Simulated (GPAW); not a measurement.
Crystal: Ta3Ru.

```
Ta Ru
1.0
     0.00000    3.21829    3.21829
     3.21829    0.00000    3.21829
     3.21829    3.21829    0.00000
Ta Ru
3 1
Cartesian
  3.2183 3.2183 3.2183
  4.8274 4.8274 4.8274
  1.6091 1.6091 1.6091
  0.0000 0.0000 0.0000
```

The cell comes from a database or a generator and needn't be the stable form of this composition.

| Item | Value |
| --- | --- |
| Program | GPAW 26.7.0 |
| Task | relaxation of cell and atoms |
| Functional | PBEsol |
| Dispersion | D3(BJ) |
| Potentials or basis | PAW data sets generated in the run's folder for this functional |
| Cutoff | 600 eV |
| Basis | pw |
| k mesh | 7 × 7 × 7 |
| Occupations | fermi-dirac, width 0.05 eV |
| Spin | no spin polarisation |

At the start: pressure -11.6 GPa; volume 16.67 Å³/atom.

Q: Where does the relaxation end?

A: Over 4 steps the energy falls by 30.1 meV/atom and the volume is 15.86 Å³/atom (-4.8 %); space group Fm-3m (No. 225, to 0.05 Å).

The path:
| step | energy change (eV) | largest force (eV/Å) | pressure (GPa) | volume (Å³) |
| --- | --- | --- | --- | --- |
| 1 | 0.0000 | 0.0000 | -11.55 | 66.67 |
| 2 | -0.0541 | 0.0000 | -8.79 | 65.81 |
| 3 | -0.1202 | 0.0000 | 0.56 | 63.31 |
| 4 | -0.1205 | 0.0000 | -0.02 | 63.45 |

Final structure:
```xyz
4
Lattice="0.0000 3.1657 3.1657 3.1657 0.0000 3.1657 3.1657 3.1657 0.0000" Properties=species:S:1:pos:R:3 pbc="T T T"
Ta    3.1657    3.1657    3.1657
Ta    4.7485    4.7485    4.7485
Ta    1.5828    1.5828    1.5828
Ru    0.0000    0.0000    0.0000
```

Caveat: the real-space grid changes only in steps as the cell moves; pairwise dispersion overbinds metals, which lowers pressure and volume.

Run time: the PBEsol+D3(BJ) cell relaxation behind this (4 atoms in its input) took 2.9 min of wall time on one thread of Arm Neoverse V2. The host was shared with other jobs.
